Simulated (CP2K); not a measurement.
The system is TiSe2.

```
Se Ti
1.0
     3.53600    0.00000    0.00000
    -1.76800    3.06227    0.00000
     0.00000    0.00000    6.00400
Se Ti
2 1
Direct
  0.66667 0.33333 0.74480
  0.33333 0.66667 0.25520
  0.00000 0.00000 0.00000
```

Base run:

- Program: CP2K 2026.2
- Functional: LDA
- Potentials or basis: GTH_POTENTIALS Se GTH-PADE-q6, Ti GTH-PADE-q12; DZVP-MOLOPT-SR-GTH basis
- Density cutoff: 6123 eV
- k mesh: 7 × 7 × 4
- Occupations: fermi-dirac, width 0.05 eV
- Spin: no spin polarisation

Its results: band gap on the k mesh none (metal or under the smearing width); largest force 0.268 eV/Å.

Q: The run is repeated on the same cell with these changes: hubbard terms from none to Ti d U = 8.0 eV. What comes out?

A: Band gap on the k mesh 0.09 eV, direct; largest force 0.382 eV/Å.

The U term pushes filled and empty states of the shell apart.

Caveats: the basis of atomic orbitals isn't converged, which shifts pressures, moduli and gaps; this program's U acts on Mulliken populations of all basis functions of the shell, so it isn't the U of plane-wave codes (some runs); energies scatter by some meV and the pressure isn't listed (some runs); an odd mesh through Γ misses points on the zone boundary, where band edges often lie (some runs).

Of two timed runs behind this (inputs of 3 atoms), the shorter needed 16 s of wall time and the longer 26 s, on one thread of Arm Neoverse V2. Launch command: `OMP_NUM_THREADS=1 cp2k.psmp -i tise2_pdos.inp -o tise2_pdos.out`. The hosts were shared with other jobs, which can slow a run.
